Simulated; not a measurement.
Runs of the program on Cu. It takes space group Fm-3m (No. 225, cubic). The conventional cell has a = 3.615 Å, b = 3.615 Å, c = 3.615 Å, α = 90.00°, β = 90.00°, γ = 90.00°. Cu (site symmetry m-3m) is surrounded by 12 Cu at 2.56 Å.

```csv
task,level,k mesh,cutoff (eV),smearing,basis error allowed,mesh quality,gap on the mesh (eV),pressure (GPa)
single point,PBE,13 × 13 × 13,295,gaussian 0.017 eV,0.001 eV/atom,not flagged,none,1.7
band structure,LDA,13 × 13 × 13,295,fermi-dirac 0.05 eV,0.001 eV/atom,not flagged,-,(b)
band structure,RPBE,13 × 13 × 13,295,fermi-dirac 0.05 eV,0.001 eV/atom,not flagged,-,6.6
single point,PBE,13 × 13 × 13,295,gaussian 0.02 eV,0.001 eV/atom,not flagged,none,1.7
single point,PBE,13 × 13 × 13,295,gaussian 0.015 eV,0.001 eV/atom,not flagged,none,1.7
band structure,r2SCAN,13 × 13 × 13,295,fermi-dirac 0.05 eV,0.001 eV/atom,not flagged,-,(a)
single point,PBE,13 × 13 × 13,295,gaussian 0.028 eV,0.001 eV/atom,not flagged,none,1.6
single point,PBE,6 × 6 × 6,260,fermi-dirac 0.04 eV,0.003 eV/atom,coarse,none,2.9
single point,PBE,5 × 5 × 5,272,fermi-dirac 0.04 eV,0.002 eV/atom,coarse,none,1.0
single point,PBE,13 × 13 × 13,295,gaussian 0.014 eV,0.001 eV/atom,not flagged,none,1.7
single point,PBE,6 × 6 × 6,260,fermi-dirac 0.06 eV,0.003 eV/atom,coarse,none,2.9
```

Alike in all rows: potentials or basis all-electron LAPW, scalar-relativistic; no spin polarisation; cell as given.

Q: Estimate the missing entries.

A: (a) -5.0; (b) -12.7.

Caveats: some runs use coarse meshes; the k mesh is thin for a metal, which can move the energy by tens of meV per atom (some runs).

A k mesh can miss the band edges.

A gap of «none» marks a metal or a gap under the smearing width.

Not every run made on this cell is shown here.

Wall-clock times: LDA band structure, 5 s; PBE single point (8 runs), 1.6 to 6.7 s each; r2SCAN band structure, 5.9 s; RPBE band structure, 7 s. They ran on one thread of various Arm Neoverse and Intel Xeon processors. Launch command of the longest: `dft run input.yaml --threads 1 --pin off --max-ram 3072MiB --backend cpu --events-out ev --progress --plain --runs-dir out`. This isn't a like-for-like benchmark. The hosts were shared, and the program was a development build.
